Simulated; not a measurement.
Input for the program (plane-wave DFT, PAW):

```yaml
crystal:
  lattice:
    - [3.9332707214, 0.0, 0.0]
    - [0.0, 4.0077470584, 0.0]
    - [0.0, 0.0, 25.0747359971]
  atoms:
    - { symbol: Al, position: [0.5, 0.0, 0.3389866199] }
    - { symbol: Al, position: [0.0, 0.5, 0.3389866199] }
    - { symbol: Ti, position: [0.0, 0.0, 0.4145827907] }
    - { symbol: Al, position: [0.5, 0.5, 0.4227658128] }
    - { symbol: Al, position: [0.0, 0.5, 0.4992135403] }
    - { symbol: Ti, position: [0.5, 0.0, 0.5058779293] }
    - { symbol: Al, position: [0.0, 0.0, 0.5836527764] }
    - { symbol: Al, position: [0.5, 0.5, 0.5838239292] }
    - { symbol: F, position: [1.0, 0.6666666667, 0.6308832482] }
basis:
  ecutwfc: 420
kpoints:
  mp_grid: { grid: [7, 7, 1] }
hamiltonian:
  xc: pbe
scf:
  occupations: { method: gaussian, width: 0.1 }
output:
  forces: true
  eigenvalues: true
relax:
  adjacent_minimum: "off"
  f_tol: 0.02
  max_steps: 25
  constraints: [{ sites: [0, 1, 2, 3, 4, 5, 6, 7] }, { site: 8, fix: xy }]
efield:
  axis: 3
  dipole_correction: true
  ramp_width: 0.04
```

Command:
```bash
dft run input.yaml --threads 1 --pin off --max-ram 2560MiB --backend cpu --events-out ev --progress --plain --runs-dir out
```

Method: DFT PBE, scalar-relativistic, plane waves, PAW.

Abridged output:

```
Pseudopotentials: kind: paw
Pseudopotential: Al, paw, valence charge 3, recommended cutoff 420 eV (normal)
Pseudopotential: Ti, paw, valence charge 12, recommended cutoff 420 eV (normal)
Pseudopotential: F, paw, valence charge 7, recommended cutoff 420 eV (normal)
Functional definition: PBE
Crystal: 9 atoms, lattice volume = 395.267 Å³
Basis set: ecut = 420 eV, 7743 PW (Γ), exchange–correlation on 54×54×360 points (8 copies of the dense FFT grid, shifted against one another)
Bands: 34, of which v1, the nominal top of the filled ones, is band 25 counted from 1 (24 counted from 0)
Symmetry: 2 space group operations
Space group: Pm (ITA 6), of the structure as read, at distance tolerance 7.3e-5 Å
k-points: 16 of 49 (time reversal used)
Initial density: superposition of atomic densities (neutral atoms: chi_scale 0, normalization atom), corrected by the library's trained network
Initial wavefunctions: pseudopotential atomic-orbital guess
Functional: x = pbe(κ = 0.804, μ = 0.21951497), c = pbe(β = 0.06672455)
SCF iter   1: F=—  HF=-9033.799448 eV  |F-HF|=—  |Δ(HF+E_count)|=         —  Δρ=2.66e-3  dr2=3.38e-2  ethr=1.77e-3  p=0.013 e·Å  D=5.91e-3 V/Å  ΔV_dip=-0.15 eV  dr2_dipole=1.04e-3  V_vac-E_F(+/−)=4.15/4.29 eV  ⟨swp⟩=9.9  Hψ=3106  notcnv=0
efield: sawtooth ramp at fractional position 0.9649 (placed from the atoms, in the widest stretch of the axis that holds none; the zero of the levels goes with the place), width 0.0400; the density the first Hamiltonian is built on has a dipole p = 0.013 e·Å; the dipole correction subtracts the counter field D = 5.91e-3 V/Å, which shifts the + side's vacuum level by -0.15 eV against the − side's; the planar-averaged density in the ramp window peaks in size at 5.8e-6 e/Å³
SCF iter   2: F=—  HF=-9033.802045 eV  |F-HF|=—  |Δ(HF+E_count)|=   2.60e-3  Δρ=1.02e-3  dr2=1.43e-2  ethr=6.90e-5  p=0.023 e·Å  D=1.06e-2 V/Å  ΔV_dip=-0.27 eV  dr2_dipole=8.79e-4  V_vac-E_F(+/−)=4.02/4.28 eV  ⟨swp⟩=2.9  Hψ=1371  notcnv=0  defer=26
SCF iter   3: F=—  HF=-9033.800407 eV  |F-HF|=—  |Δ(HF+E_count)|=   1.64e-3  Δρ=3.96e-4  dr2=1.75e-3  ethr=2.92e-5  p=0.024 e·Å  D=1.11e-2 V/Å  ΔV_dip=-0.28 eV  dr2_dipole=3.20e-4  V_vac-E_F(+/−)=4.03/4.31 eV  ⟨swp⟩=2.2  Hψ=723  notcnv=0  defer=26
SCF iter   4: F=—  HF=-9033.800734 eV  |F-HF|=—  |Δ(HF+E_count)|=   3.27e-4  Δρ=1.58e-4  dr2=2.21e-4  ethr=3.56e-6  p=0.024 e·Å  D=1.11e-2 V/Å  ΔV_dip=-0.28 eV  dr2_dipole=6.45e-8  V_vac-E_F(+/−)=4.01/4.29 eV  ⟨swp⟩=2.1  Hψ=679  notcnv=0  defer=24
SCF iter   5: F=—  HF=-9033.800736 eV  |F-HF|=—  |Δ(HF+E_count)|=   1.58e-6  Δρ=5.21e-5  dr2=4.08e-5  ethr=4.51e-7  p=0.025 e·Å  D=1.14e-2 V/Å  ΔV_dip=-0.29 eV  dr2_dipole=7.16e-6  V_vac-E_F(+/−)=4.01/4.30 eV  ⟨swp⟩=2.1  Hψ=740  notcnv=0  defer=24
SCF iter   6: F=-9033.800734 eV  HF=-9033.800736 eV  |F-HF|=1.68e-6  |Δ(HF+E_count)|=   2.21e-7  Δρ=1.65e-5  dr2=2.47e-6  ethr=2.04e-8  p=0.025 e·Å  D=1.15e-2 V/Å  ΔV_dip=-0.29 eV  dr2_dipole=3.52e-7  V_vac-E_F(+/−)=4.01/4.30 eV  ⟨swp⟩=14.9  Hψ=2793  notcnv=0
SCF 1 converged in 6 iterations: F = -9033.800734 eV  dr2 = 2.47e-6
relax step   1: F+E_penalty+E_count = -9033.80073424 eV  Δ(F+E_penalty+E_count) = +0.000e0 eV  max|allowed force component| = 1.065e0 eV/Å  Δτ_max = 0.0000 Å  (6 SCF iters, dr2 threshold 1.00e-5 eV, accepted)
Initial density: handed on by an earlier stage of this run
Initial wavefunctions: those handed on with the density
SCF iter   1: F=—  HF=-9033.842853 eV  |F-HF|=—  |Δ(HF+E_count)|=         —  Δρ=1.20e-3  dr2=1.44e-2  ethr=2.81e-5  p=0.025 e·Å  D=1.15e-2 V/Å  ΔV_dip=-0.29 eV  dr2_dipole=4.16e-3  V_vac-E_F(+/−)=4.01/4.30 eV  ⟨swp⟩=2.0  Hψ=1680  notcnv=0  defer=27
efield: sawtooth ramp at fractional position 0.9649 (handed on by an earlier solve), width 0.0400; the density the first Hamiltonian is built on has a dipole p = 0.025 e·Å; the dipole correction subtracts the counter field D = 1.15e-2 V/Å, which shifts the + side's vacuum level by -0.29 eV against the − side's; the planar-averaged density in the ramp window peaks in size at 6.1e-7 e/Å³
SCF iter   2: F=—  HF=-9033.840913 eV  |F-HF|=—  |Δ(HF+E_count)|=   1.94e-3  Δρ=5.64e-4  dr2=1.56e-3  ethr=2.81e-5  p=0.013 e·Å  D=5.73e-3 V/Å  ΔV_dip=-0.14 eV  dr2_dipole=1.20e-4  V_vac-E_F(+/−)=4.15/4.29 eV  ⟨swp⟩=2.0  Hψ=761  notcnv=0  defer=27
SCF iter   3: F=—  HF=-9033.840676 eV  |F-HF|=—  |Δ(HF+E_count)|=   2.37e-4  Δρ=1.77e-4  dr2=1.47e-4  ethr=3.19e-6  p=0.014 e·Å  D=6.37e-3 V/Å  ΔV_dip=-0.16 eV  dr2_dipole=7.49e-7  V_vac-E_F(+/−)=4.13/4.29 eV  ⟨swp⟩=2.0  Hψ=777  notcnv=0  defer=27
SCF iter   4: F=-9033.840649 eV  HF=-9033.840647 eV  |F-HF|=1.84e-6  |Δ(HF+E_count)|=   2.92e-5  Δρ=4.52e-5  dr2=1.13e-5  ethr=1.45e-7  p=0.013 e·Å  D=6.14e-3 V/Å  ΔV_dip=-0.15 eV  dr2_dipole=1.16e-6  V_vac-E_F(+/−)=4.14/4.29 eV  ⟨swp⟩=12.6  Hψ=3035  notcnv=0
SCF 2 converged in 4 iterations: F = -9033.840649 eV  dr2 = 1.13e-5
relax step   2: F+E_penalty+E_count = -9033.84064851 eV  Δ(F+E_penalty+E_count) = -3.991e-2 eV  max|allowed force component| = 6.593e-1 eV/Å  Δτ_max = 0.0464 Å  (4 SCF iters, dr2 threshold 7.08e-5 eV, accepted)
SCF iter   1: F=—  HF=-9033.876929 eV  |F-HF|=—  |Δ(HF+E_count)|=         —  Δρ=2.24e-3  dr2=5.27e-2  ethr=1.04e-3  p=0.013 e·Å  D=6.14e-3 V/Å  ΔV_dip=-0.15 eV  dr2_dipole=1.53e-2  V_vac-E_F(+/−)=4.14/4.30 eV  ⟨swp⟩=2.8  Hψ=1224  notcnv=0  defer=28
efield: sawtooth ramp at fractional position 0.9649 (handed on by an earlier solve), width 0.0400; the density the first Hamiltonian is built on has a dipole p = 0.013 e·Å; the dipole correction subtracts the counter field D = 6.14e-3 V/Å, which shifts the + side's vacuum level by -0.15 eV against the − side's; the planar-averaged density in the ramp window peaks in size at 1.4e-6 e/Å³
SCF iter   2: F=—  HF=-9033.867971 eV  |F-HF|=—  |Δ(HF+E_count)|=   8.96e-3  Δρ=1.09e-3  dr2=5.55e-3  ethr=1.08e-4  p=-0.013 e·Å  D=-5.82e-3 V/Å  ΔV_dip=0.15 eV  dr2_dipole=2.35e-4  V_vac-E_F(+/−)=4.43/4.28 eV  ⟨swp⟩=2.4  Hψ=939  notcnv=0  defer=29
SCF iter   3: F=—  HF=-9033.867677 eV  |F-HF|=—  |Δ(HF+E_count)|=   2.94e-4  Δρ=3.85e-4  dr2=6.04e-4  ethr=1.13e-5  p=-0.010 e·Å  D=-4.71e-3 V/Å  ΔV_dip=0.12 eV  dr2_dipole=1.54e-6  V_vac-E_F(+/−)=4.40/4.28 eV  ⟨swp⟩=2.5  Hψ=787  notcnv=0  defer=29
SCF iter   4: F=—  HF=-9033.867552 eV  |F-HF|=—  |Δ(HF+E_count)|=   1.25e-4  Δρ=9.12e-5  dr2=4.62e-5  ethr=1.23e-6  p=-0.011 e·Å  D=-5.16e-3 V/Å  ΔV_dip=0.13 eV  dr2_dipole=3.23e-6  V_vac-E_F(+/−)=4.41/4.28 eV  ⟨swp⟩=2.4  Hψ=766  notcnv=0  defer=29
SCF iter   5: F=-9033.867580 eV  HF=-9033.867590 eV  |F-HF|=9.35e-6  |Δ(HF+E_count)|=   3.74e-5  Δρ=4.78e-5  dr2=1.43e-5  ethr=5.54e-8  p=-0.012 e·Å  D=-5.46e-3 V/Å  ΔV_dip=0.14 eV  dr2_dipole=1.34e-6  V_vac-E_F(+/−)=4.42/4.28 eV  ⟨swp⟩=15.1  Hψ=2961  notcnv=0
SCF 3 converged in 5 iterations: F = -9033.867580 eV  dr2 = 1.43e-5
relax step   3: F+E_penalty+E_count = -9033.86758033 eV  Δ(F+E_penalty+E_count) = -2.693e-2 eV  max|allowed force component| = 2.608e-2 eV/Å  Δτ_max = 0.0873 Å  (5 SCF iters, dr2 threshold 2.72e-5 eV, accepted)
SCF iter   1: F=—  HF=-9033.867289 eV  |F-HF|=—  |Δ(HF+E_count)|=         —  Δρ=4.76e-5  dr2=1.40e-5  ethr=2.86e-8  p=-0.012 e·Å  D=-5.46e-3 V/Å  ΔV_dip=0.14 eV  dr2_dipole=1.21e-6  V_vac-E_F(+/−)=4.42/4.28 eV  ⟨swp⟩=1.0  Hψ=1472  notcnv=0
efield: sawtooth ramp at fractional position 0.9649 (handed on by an earlier solve), width 0.0400; the density the first Hamiltonian is built on has a dipole p = -0.012 e·Å; the dipole correction subtracts the counter field D = -5.46e-3 V/Å, which shifts the + side's vacuum level by +0.14 eV against the − side's; the planar-averaged density in the ramp window peaks in size at 8.9e-7 e/Å³
SCF iter   2: F=—  HF=-9033.867589 eV  |F-HF|=—  |Δ(HF+E_count)|=   3.01e-4  Δρ=3.47e-5  dr2=4.66e-6  ethr=2.86e-8  p=-0.012 e·Å  D=-5.51e-3 V/Å  ΔV_dip=0.14 eV  dr2_dipole=6.00e-7  V_vac-E_F(+/−)=4.42/4.28 eV  ⟨swp⟩=2.1  Hψ=741  notcnv=0
SCF iter   3: F=—  HF=-9033.867591 eV  |F-HF|=—  |Δ(HF+E_count)|=   1.77e-6  Δρ=1.56e-5  dr2=1.02e-6  ethr=9.50e-9  p=-0.012 e·Å  D=-5.54e-3 V/Å  ΔV_dip=0.14 eV  dr2_dipole=6.52e-8  V_vac-E_F(+/−)=4.42/4.28 eV  ⟨swp⟩=2.0  Hψ=668  notcnv=0
SCF iter   4: F=—  HF=-9033.867591 eV  |F-HF|=—  |Δ(HF+E_count)|=   1.38e-7  Δρ=5.36e-6  dr2=1.55e-7  ethr=2.09e-9  p=-0.012 e·Å  D=-5.55e-3 V/Å  ΔV_dip=0.14 eV  dr2_dipole=5.97e-9  V_vac-E_F(+/−)=4.42/4.28 eV  ⟨swp⟩=2.1  Hψ=642  notcnv=0
SCF iter   5: F=-9033.867591 eV  HF=-9033.867591 eV  |F-HF|=3.61e-9  |Δ(HF+E_count)|=   2.43e-8  Δρ=1.33e-6  dr2=9.69e-9  ethr=2.04e-10  p=-0.012 e·Å  D=-5.56e-3 V/Å  ΔV_dip=0.14 eV  dr2_dipole=4.71e-10  V_vac-E_F(+/−)=4.42/4.28 eV  ⟨swp⟩=7.0  Hψ=2028  notcnv=0
SCF 4 converged in 5 iterations: F = -9033.867591 eV  dr2 = 9.69e-9
relax step   4: F+E_penalty+E_count = -9033.86759130 eV  Δ(F+E_penalty+E_count) = -1.098e-5 eV  max|allowed force component| = 2.604e-2 eV/Å  Δτ_max = 0.0000 Å  (5 SCF iters, accepted)
SCF iter   1: F=—  HF=-9033.867271 eV  |F-HF|=—  |Δ(HF+E_count)|=         —  Δρ=9.11e-5  dr2=9.07e-5  ethr=1.77e-6  p=-0.012 e·Å  D=-5.56e-3 V/Å  ΔV_dip=0.14 eV  dr2_dipole=2.77e-5  V_vac-E_F(+/−)=4.42/4.28 eV  ⟨swp⟩=2.1  Hψ=1041  notcnv=0
efield: sawtooth ramp at fractional position 0.9649 (handed on by an earlier solve), width 0.0400; the density the first Hamiltonian is built on has a dipole p = -0.012 e·Å; the dipole correction subtracts the counter field D = -5.56e-3 V/Å, which shifts the + side's vacuum level by +0.14 eV against the − side's; the planar-averaged density in the ramp window peaks in size at 8.5e-7 e/Å³
SCF iter   2: F=—  HF=-9033.867636 eV  |F-HF|=—  |Δ(HF+E_count)|=   3.65e-4  Δρ=4.09e-5  dr2=1.02e-5  ethr=1.85e-7  p=-0.011 e·Å  D=-5.02e-3 V/Å  ΔV_dip=0.13 eV  dr2_dipole=9.28e-7  V_vac-E_F(+/−)=4.41/4.28 eV  ⟨swp⟩=2.3  Hψ=933  notcnv=0
SCF iter   3: F=—  HF=-9033.867638 eV  |F-HF|=—  |Δ(HF+E_count)|=   1.91e-6  Δρ=1.26e-5  dr2=7.91e-7  ethr=2.08e-8  p=-0.011 e·Å  D=-5.09e-3 V/Å  ΔV_dip=0.13 eV  dr2_dipole=1.98e-9  V_vac-E_F(+/−)=4.41/4.28 eV  ⟨swp⟩=2.2  Hψ=780  notcnv=0
SCF iter   4: F=-9033.867638 eV  HF=-9033.867637 eV  |F-HF|=2.50e-7  |Δ(HF+E_count)|=   1.87e-7  Δρ=3.72e-6  dr2=7.37e-8  ethr=2.04e-10  p=-0.011 e·Å  D=-5.07e-3 V/Å  ΔV_dip=0.13 eV  dr2_dipole=6.66e-9  V_vac-E_F(+/−)=4.41/4.28 eV  ⟨swp⟩=10.8  Hψ=2575  notcnv=0
SCF 5 converged in 4 iterations: F = -9033.867638 eV  dr2 = 7.37e-8
relax step   5: F+E_penalty+E_count = -9033.86763763 eV  Δ(F+E_penalty+E_count) = -4.632e-5 eV  max|allowed force component| = 1.531e-4 eV/Å  Δτ_max = 0.0035 Å  (4 SCF iters, accepted)
SCF converged after 4 iterations
Free energy (F): -9033.867638 eV
Harris-Foulkes:  -9033.867637 eV  (|F-HF|=2.50e-7)
Internal energy: -9033.847779 eV  (E = F + TS)
E sigma→0 (E₀):  -9033.857708 eV
Entropy (-TS):   -0.019859 eV (-2.207 meV/atom)
Fermi energy:    0.500166 eV
Dipole field:    D = -0.005149 V/Å  (p = -0.011247 e·Å, saw-weighted, corrected)
Work function:   Φ+ = 4.4119 eV   Φ− = 4.2828 eV
Levels:          The Fermi level and band energies are counted from a zero that moves with the ramp; work functions are not
--- Per-component energies (eV) ---
  E_band       = -769.597845
  E_kinetic    = 883.728845
  E_local      = -29145.202664  (includes V_loc(G=0)·N_el)
  E_nonlocal   = 152.944764
  E_hartree    = 14142.756735
  E_xc         = -510.401493
  E_vxc        = -516.184721  (∫ρ·V_xc dr)
  E_paw        = -5100.236064  (= ΣΔE_a)
  E_vpaw       = -430.395706  (= ΣTr[D̂ρ^β])
  E_aug_tail   = 0.002283  (compensation charges beyond the density's cutoff)
  E_efield     = 0.000029  (sawtooth field / dipole correction)
  E_vefield    = 0.005034  (∫n·V_field dr)
  E_ewald      = 10542.559787
  E_smearing   = -0.019859  (= −TS)
--- Forces (eV/Å), atoms counted from 1 ---
  atom   1  Al     0.00000000     0.02306824    -0.08739977
  atom   2  Al     0.00000000    -0.03131909    -0.05047993
  atom   3  Ti     0.00000000     0.08285105     0.27025600
  atom   4  Al     0.00000000     0.04390816    -0.01006742
  atom   5  Al     0.00000000     0.12728107    -0.16926015
  atom   6  Ti     0.00000000    -0.19459476     1.05323710
  atom   7  Al     0.00000000    -0.63080936    -0.21298635
  atom   8  Al     0.00000000    -0.02816226    -0.79299327
  atom   9  F      0.00000000     0.60779961    -0.00015314
--- Band table (eV; the first three rows and the last of 16) ---
  k-point 0: bands = ["-56.2738", "-56.1718", "-32.6221", "-32.5602", "-32.5357", "-32.5050", "-32.4154", "-32.3977", "-24.3944", "-8.8609", "-8.1676", "-6.5609", "-6.0176", "-5.9600", "-4.9998", "-3.3767", "-1.4305", "-1.3490", "-0.8031", "-0.5722", "-0.4098", "-0.3838", "-0.1693", "-0.0531", "0.1508", "0.6588", "0.8466", "1.3571", "1.5902", "2.8875", "3.0862", "3.3564", "3.5095", "3.5310"]
  k-point 1: bands = ["-56.2737", "-56.1717", "-32.6245", "-32.5600", "-32.5361", "-32.5079", "-32.4152", "-32.3975", "-24.3917", "-8.6876", "-8.0112", "-6.5882", "-6.0207", "-5.9473", "-4.9199", "-3.2162", "-2.2965", "-1.9980", "-1.2240", "-0.5520", "-0.4219", "-0.1969", "-0.1062", "-0.0334", "0.2086", "0.8432", "1.3806", "1.4483", "1.4869", "2.3852", "2.8936", "3.3150", "3.5898", "3.9817"]
  k-point 2: bands = ["-56.2734", "-56.1714", "-32.6301", "-32.5595", "-32.5370", "-32.5141", "-32.4147", "-32.3970", "-24.3857", "-8.2066", "-7.5629", "-6.7400", "-5.9185", "-5.8934", "-4.7664", "-3.7844", "-3.4042", "-2.5569", "-1.7781", "-0.8264", "-0.3927", "-0.0770", "0.0369", "0.2941", "0.6330", "1.1481", "1.1801", "1.6087", "1.9042", "2.1528", "2.3809", "2.7494", "3.7010", "3.9693"]
  k-point 15: bands = ["-56.2709", "-56.1721", "-32.6314", "-32.5898", "-32.5386", "-32.5212", "-32.4082", "-32.3987", "-24.3657", "-7.0503", "-6.6968", "-6.3256", "-5.5637", "-4.7766", "-4.2134", "-3.9752", "-3.6589", "-3.4171", "-2.6059", "-2.4417", "-2.1092", "-1.4360", "-1.0665", "-0.4826", "0.2833", "0.9861", "1.1830", "1.3988", "1.7990", "1.9310", "1.9909", "2.1334", "2.1817", "2.8069"]
--- Relaxed structure (5 steps of the walk, 5 accepted, 0 SCFs on fresh bases) ---
  F+E_penalty+E_count = -9033.86763763 eV   max|allowed force component| = 1.531e-4 eV/Å
  atoms:
    - { symbol: Al, position: [0.5, 0.0, 0.3389866199] }
    - { symbol: Al, position: [0.0, 0.5, 0.3389866199] }
    - { symbol: Ti, position: [0.0, 0.0, 0.4145827907] }
    - { symbol: Al, position: [0.5, 0.5, 0.4227658128] }
    - { symbol: Al, position: [0.0, 0.5, 0.4992135403] }
    - { symbol: Ti, position: [0.5, 0.0, 0.5058779293] }
    - { symbol: Al, position: [0.0, 0.0, 0.5836527764] }
    - { symbol: Al, position: [0.5, 0.5, 0.5838239292] }
    - { symbol: F, position: [1.0, 0.6666666667, 0.63607681] }
```

The relaxation met its thresholds.

It took 96 s on 1 thread of Intel(R) Xeon(R) Platinum 8488C (Sapphire Rapids) (shared host), peak memory 0.61 GiB.

Spin polarisation was left out, and a magnetic state may lie lower.